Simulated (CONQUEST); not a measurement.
# SiC (Moissanite) (P6_3mc) in CONQUEST: notebook

The runs below take SiC (Moissanite) through equation of state, with PBE.

All numbers are computed with CONQUEST 1.3; they aren't measurements. Logs are shortened: lines on timing, memory, paths and dates and some standing lists are left out, and cuts for length are marked.

## (1) The crystal as given

It takes space group P6_3mc (No. 186, hexagonal). Conventional cell: a = 3.076 Å, b = 3.076 Å, c = 5.048 Å, α = 90.00°, β = 90.00°, γ = 120.00°. Si (site symmetry 3m) has 4 C at 1.87 to 1.94 Å as nearest neighbours. C (site symmetry 3m) is surrounded by 4 Si at 1.87 to 1.94 Å.

## (2) Equation of state, PBE, 9.72 Å³/atom (volume scaled by 0.94)

Input file Conquest_input:

```
IO.Title SiC
IO.Coordinates coords.dat
IO.FractionalAtomicCoords T
IO.Iprint 2
IO.Iprint_init 1
General.NumberOfSpecies 2
General.PseudopotentialType hamann
AtomMove.TypeOfRun static
AtomMove.FullStress T
Grid.PointsAlongX 32
Grid.PointsAlongY 48
Grid.PointsAlongZ 60
DM.SolutionMethod diagon
Diag.MPMesh T
Diag.GammaCentred T
Diag.MPMeshX 9
Diag.MPMeshY 5
Diag.MPMeshZ 5
Diag.kT 0.00183747
minE.SCTolerance 1e-6
SC.MaxIters 100
IO.AtomChargeOutput T
%block ChemicalSpeciesLabel
1 28.090 Si
2 12.010 C
%endblock
```

Input file coords.dat:

```
    5.6941357419     0.0000000000     0.0000000000
    0.0000000000     9.3446024789     0.0000000000
    0.0000000000     0.0000000000     9.8625324101
8
  0.0000000000   0.5000000000   0.3333333330 1 T T T
  0.5000000000   0.5000000000   0.8333333330 1 T T T
  0.0000000000   0.0000000000   0.6666666670 1 T T T
  0.5000000000   0.0000000000   0.1666666670 1 T T T
  0.0000000000   0.8850000000   0.3333333330 2 T T T
  0.5000000000   0.8850000000   0.8333333330 2 T T T
  0.0000000000   0.3850000000   0.6666666670 2 T T T
  0.5000000000   0.3850000000   0.1666666670 2 T T T
```

Potentials or basis: PseudoDojo NC PBE, DZ, grid of 32 × 48 × 60 points.

Started as:

```sh
Conquest
```

The program printed:

```text
Simulation cell dimensions:     5.6941 a0 x     9.3446 a0 x     9.8625 a0

      Atomic coordinates (a0)
         Atom         X         Y         Z  Species
            1    0.0000    4.6723    3.2875        1
            2    2.8471    4.6723    8.2188        1
            3    0.0000    0.0000    6.5750        1
            4    2.8471    0.0000    1.6438        1
            5    0.0000    8.2700    3.2875        2
            6    2.8471    8.2700    8.2188        2
            7    0.0000    3.5977    6.5750        2
            8    2.8471    3.5977    1.6438        2

         Monkhorst-Pack mesh:   9 x   5 x   5 gamma-centred
        This calculation includes non-local pseudopotentials,
         with a maximum core radius of      7.12043063

    Job title: SiC
    Job to be run: static calculation

[... 5 lines left out ...]
      Using Fermi-Dirac smearing

    Integration grid size:     32 x   48 x   60

    Integration grid spacing:  0.178 a0 x 0.195 a0 x 0.164 a0

    Number of species:  2
    --------------------------------------------------------
    |   #  mass (au)  Charge (e)  SF Rad (a0)  NSF  Label  |
    --------------------------------------------------------
    |   1     28.090       4.000        7.398    8  Si     |
    |   2     12.010       4.000        6.619    8  C      |
    --------------------------------------------------------
          SCF tolerance:                 0.00000100
          SCF iterations:               100

    The functional used will be GGA PBE96

           radial cut-off to be used is taken to be max PAO cut-off radius for this species:    7.120431

           greatest ang. mom. for making density from PAOs:  1

           radial cut-off to be used is taken to be max PAO cut-off radius for this species:    6.247137

           greatest ang. mom. for making density from PAOs:  1
    Minimum blocs/proc is     1440. Maximum blocs/proc is     1440
    set_atom_dens: In set_atomic_density, electrons :      32.000000000000
 matrix_size & matrix_size_padH =           64          64

    Screened ion int: energy:     -24.805838847951 Ha

    new_SC_potl: Starting.  Tolerance:  0.10000E-05

    PulayMixSC: Starting Pulay mixing, A_up =  0.500 A_dn =  0.500
    PulayMixSC: Spin non-polarised calculation.
          Harris-Foulkes Energy            :       -41.117076886675477 Ha
          (TS=0 as O(N) or entropic contribution is negligible)
          DFT Total Energy                 :       -40.452447443098045 Ha
          Total number of electrons        :        32.000000000000568
    PulayMixSC: Pulay iteration     1 residual:              0.12143E-01
          Harris-Foulkes Energy            :       -40.836049268485411 Ha
          (TS=0 as O(N) or entropic contribution is negligible)
          DFT Total Energy                 :       -40.818736388363220 Ha
          Total number of electrons        :        31.999991038279855
    PulayMixSC: Pulay iteration     2 residual:              0.29800E-02
          Harris-Foulkes Energy            :       -40.828497611968913 Ha
          (TS=0 as O(N) or entropic contribution is negligible)
          DFT Total Energy                 :       -40.828548234705394 Ha
          Total number of electrons        :        31.999983431747093
    PulayMixSC: Pulay iteration     3 residual:              0.10327E-02
          Harris-Foulkes Energy            :       -40.828582873789635 Ha
          (TS=0 as O(N) or entropic contribution is negligible)
          DFT Total Energy                 :       -40.828577521222243 Ha
          Total number of electrons        :        31.999974027446989
    PulayMixSC: Pulay iteration     4 residual:              0.41633E-04
          Harris-Foulkes Energy            :       -40.828580026081418 Ha
          (TS=0 as O(N) or entropic contribution is negligible)
          DFT Total Energy                 :       -40.828579785292533 Ha
          Total number of electrons        :        31.999974139728206
    PulayMixSC: Pulay iteration     5 residual:              0.13162E-04
          Harris-Foulkes Energy            :       -40.828579927702904 Ha
          (TS=0 as O(N) or entropic contribution is negligible)
          DFT Total Energy                 :       -40.828579926675687 Ha
          Total number of electrons        :        31.999974077417548
    PulayMixSC: Pulay iteration     6 residual:              0.74602E-06
    PulayMixSC: Reached SCF tolerance of  0.74602E-06 after      6 iterations
      | Number of electrons      =        31.999974
      |* band energy as 2Tr[K.H] =       -15.685809936689942 Ha
      |  screened ion-ion energy =       -24.805838847951357 Ha
      |  Ha correction           =        -1.599131678733492 Ha
      |  XC correction           =         1.262179719799539 Ha
      |* Harris-Foulkes energy   =       -40.828579927702904 Ha
      |* DFT total energy        =       -40.828579926675687 Ha
      |  estimated accuracy      =        -0.000000001027217 Ha

    force: Forces on atoms (Ha/a0)
    force:  Atom   X              Y              Z
    force:     1   0.0000000000   0.0208189194  -0.0000606014
    force:     2  -0.0000000000   0.0208189194  -0.0000606014
    force:     3   0.0000000000   0.0208189194   0.0000606014
    force:     4  -0.0000000000   0.0208189194   0.0000606014
    force:     5  -0.0000000000  -0.0209856374   0.0000311211
    force:     6   0.0000000000  -0.0209856374   0.0000311211
    force:     7   0.0000000000  -0.0209856374  -0.0000311211
    force:     8   0.0000000000  -0.0209856374  -0.0000311211

    force: Maximum force :        0.02098564(Ha/a0) on atom         7 in y direction
    force: Force Residual:        0.02090250 Ha/a0
    force: Total stress:        -43.00536876     0.00000000     0.00000000 GPa
                             0.00000000   -32.17006205     0.00000000
                             0.00000000     0.00000000   -42.84366974
    force: Average pressure:     39.33970018 GPa

    force: Finished force
    get_E_and_F: Change in energy during last step of electronic optimisation:  0.98379E-07

    BIBLIOGRAPHY: Please consider citing the following references in the conquest.bib file

    CONQUEST:         Bowler2002pt, Miyazaki2004, Nakata2020
    Basis:            Bowler2019
    DM:               Bowler:2006xr
    Pseudopotentials: Hamann2013, Bowler2019
    XC functional:    Perdew1996
```

It took 30 s on 1 thread of Intel Xeon 6975P-C (Granite Rapids), shared host; peak memory 0.66 GiB.

Results:

```yaml
Free_energy: -1111.0023 eV
Pressure: 39.3 GPa
Largest_force: 1.079 eV/Å
Band_gap_on_the_k_mesh: 2.70 eV
Mulliken_charges: Si +1.58; C -1.58 e
```

Caveat: the atomic basis is small; Mulliken charges move with the basis; an odd mesh through Γ misses points on the zone boundary, where band edges often lie; the basis of atomic orbitals isn't converged, which shifts pressures, moduli and gaps; forces of over 1 eV/Å show positions far from the minimum, so gaps and moduli don't describe the material at rest.

## (3) Equation of state, PBE, 9.93 Å³/atom (volume scaled by 0.96)

Conquest_input is that of step 2.

coords.dat, as its differences from that of step 2:

```diff
@@ -1,4 +1,4 @@
-    5.6941357419     0.0000000000     0.0000000000
-    0.0000000000     9.3446024789     0.0000000000
-    0.0000000000     0.0000000000     9.8625324101
+    5.7342366107     0.0000000000     0.0000000000
+    0.0000000000     9.4104117069     0.0000000000
+    0.0000000000     0.0000000000     9.9319891520
 8
```

Potentials or basis: PseudoDojo NC PBE, DZ, grid of 32 × 48 × 60 points.

Started as:

```sh
Conquest
```

Run time: 29 s. Hardware: 1 thread of Intel Xeon 6975P-C (Granite Rapids), shared host; peak memory 0.64 GiB.

The run converged. Its results:

| Quantity | Value |
| --- | --- |
| Free energy | -1111.3750 eV |
| Pressure | 32.9 GPa |
| Largest force | 1.046 eV/Å |
| Band gap on the k mesh | 2.74 eV |
| Mulliken charges | Si +1.61; C -1.61 e |

Caveat: the atomic basis is small; Mulliken charges move with the basis; an odd mesh through Γ misses points on the zone boundary, where band edges often lie; the basis of atomic orbitals isn't converged, which shifts pressures, moduli and gaps; forces of over 1 eV/Å show positions far from the minimum, so gaps and moduli don't describe the material at rest.

## (4) Equation of state, PBE, 10.13 Å³/atom (volume scaled by 0.98)

Conquest_input is that of step 3.

coords.dat, as its differences from that of step 3:

```diff
@@ -1,4 +1,4 @@
-    5.7342366107     0.0000000000     0.0000000000
-    0.0000000000     9.4104117069     0.0000000000
-    0.0000000000     0.0000000000     9.9319891520
+    5.7737843198     0.0000000000     0.0000000000
+    0.0000000000     9.4753131488     0.0000000000
+    0.0000000000     0.0000000000    10.0004877934
 8
```

Started as:

```sh
Conquest
```

It took 29 s on 1 thread of Intel Xeon 6975P-C (Granite Rapids), shared host; peak memory 0.64 GiB.

It converged, with:

* Free energy: -1111.6801 eV
* Pressure: 26.3 GPa
* Largest force: 1.010 eV/Å
* Band gap on the k mesh: 2.79 eV
* Mulliken charges: Si +1.64; C -1.64 e

Caveat: the atomic basis is small; Mulliken charges move with the basis; an odd mesh through Γ misses points on the zone boundary, where band edges often lie; the basis of atomic orbitals isn't converged, which shifts pressures, moduli and gaps; forces of over 1 eV/Å show positions far from the minimum, so gaps and moduli don't describe the material at rest.

## (5) Equation of state, PBE, 10.34 Å³/atom

Conquest_input is that of step 4.

coords.dat, as its differences from that of step 4:

```diff
@@ -1,4 +1,4 @@
-    5.7737843198     0.0000000000     0.0000000000
-    0.0000000000     9.4753131488     0.0000000000
-    0.0000000000     0.0000000000    10.0004877934
+    5.8127975593     0.0000000000     0.0000000000
+    0.0000000000     9.5393374771     0.0000000000
+    0.0000000000     0.0000000000    10.0680607067
 8
```

Started as:

```sh
Conquest
```

Wall time 27 s (1 thread of Intel Xeon 6975P-C (Granite Rapids), shared host); peak memory 0.61 GiB.

It converged, with:

* Free energy: -1111.9207 eV
* Pressure: 20.6 GPa
* Largest force: 0.985 eV/Å
* Band gap on the k mesh: 2.83 eV
* Mulliken charges: Si +1.66; C -1.66 e

Caveat: the atomic basis is small; Mulliken charges move with the basis; an odd mesh through Γ misses points on the zone boundary, where band edges often lie; the basis of atomic orbitals isn't converged, which shifts pressures, moduli and gaps.

## (6) Equation of state, PBE, 10.55 Å³/atom (volume scaled by 1.02)

Conquest_input is that of step 5.

coords.dat, as its differences from that of step 5:

```diff
@@ -1,4 +1,4 @@
-    5.8127975593     0.0000000000     0.0000000000
-    0.0000000000     9.5393374771     0.0000000000
-    0.0000000000     0.0000000000    10.0680607067
+    5.8512940293     0.0000000000     0.0000000000
+    0.0000000000     9.6025137387     0.0000000000
+    0.0000000000     0.0000000000    10.1347385486
 8
```

Potentials or basis: PseudoDojo NC PBE, DZ, grid of 32 × 48 × 60 points.

Started as:

```sh
Conquest
```

Wall time 27 s (1 thread of Intel Xeon 6975P-C (Granite Rapids), shared host); peak memory 0.61 GiB.

The run converged. Its results:

| Item | Value |
| --- | --- |
| Free energy | -1112.1032 eV |
| Pressure | 15.1 GPa |
| Largest force | 0.947 eV/Å |
| Band gap on the k mesh | 2.87 eV |
| Mulliken charges | Si +1.68; C -1.68 e |

Caveat: the atomic basis is small; Mulliken charges move with the basis; an odd mesh through Γ misses points on the zone boundary, where band edges often lie; the basis of atomic orbitals isn't converged, which shifts pressures, moduli and gaps.

## (7) Equation of state, PBE, 10.75 Å³/atom (volume scaled by 1.04)

Conquest_input is that of step 6.

coords.dat, as its differences from that of step 6:

```diff
@@ -1,4 +1,4 @@
-    5.8512940293     0.0000000000     0.0000000000
-    0.0000000000     9.6025137387     0.0000000000
-    0.0000000000     0.0000000000    10.1347385486
+    5.8892905099     0.0000000000     0.0000000000
+    0.0000000000     9.6648694712     0.0000000000
+    0.0000000000     0.0000000000    10.2005503833
 8
```

Started as:

```sh
Conquest
```

Wall time 27 s (1 thread of Intel Xeon 6975P-C (Granite Rapids), shared host); peak memory 0.61 GiB.

Results (log left out):

```yaml
Free_energy: -1112.2371 eV
Pressure: 10.8 GPa
Largest_force: 0.918 eV/Å
Band_gap_on_the_k_mesh: 2.91 eV
Mulliken_charges: Si +1.70; C -1.70 e
```

Caveat: the atomic basis is small; Mulliken charges move with the basis; an odd mesh through Γ misses points on the zone boundary, where band edges often lie; the basis of atomic orbitals isn't converged, which shifts pressures, moduli and gaps.

## (8) Equation of state, PBE, 10.96 Å³/atom (volume scaled by 1.06)

Conquest_input is that of step 7.

coords.dat, as its differences from that of step 7:

```diff
@@ -1,4 +1,4 @@
-    5.8892905099     0.0000000000     0.0000000000
-    0.0000000000     9.6648694712     0.0000000000
-    0.0000000000     0.0000000000    10.2005503833
+    5.9268029257     0.0000000000     0.0000000000
+    0.0000000000     9.7264308091     0.0000000000
+    0.0000000000     0.0000000000    10.2655237935
 8
```

Started as:

```sh
Conquest
```

Wall time 29 s (1 thread of Intel Xeon 6975P-C (Granite Rapids), shared host); peak memory 0.59 GiB.

It converged, with:

- Free energy: -1112.3244 eV
- Pressure: 6.1 GPa
- Largest force: 0.886 eV/Å
- Band gap on the k mesh: 2.95 eV
- Mulliken charges: Si +1.70; C -1.70 e

Caveat: the atomic basis is small; Mulliken charges move with the basis; an odd mesh through Γ misses points on the zone boundary, where band edges often lie; the basis of atomic orbitals isn't converged, which shifts pressures, moduli and gaps.

## (9) Equation of state, PBE

Potentials or basis: PseudoDojo NC PBE, DZ, grid of 32 × 48 × 60 points.

This step only gathers the single runs of the series.

What came out:

```
Equilibrium volume                        : 11.33 Å³/atom (rough: see the caveat)
Bulk modulus at fixed shape and positions : 181 GPa (rough)
```

Energy against volume, from the lowest point:
| volume (Å³/atom) | energy (meV/atom) |
| --- | --- |
| 9.721 | 165.27 |
| 9.927 | 118.68 |
| 10.134 | 80.55 |
| 10.341 | 50.47 |
| 10.548 | 27.65 |
| 10.755 | 10.92 |
| 10.961 | 0.00 |

Caveat: the minimum lies near or beyond the end of the volumes run; the atomic basis is small; the cell was scaled at fixed shape and fractional positions, which overstates the stiffness of a crystal with free parameters, most of all of layers and chains; the basis of atomic orbitals isn't converged, which shifts pressures, moduli and gaps.
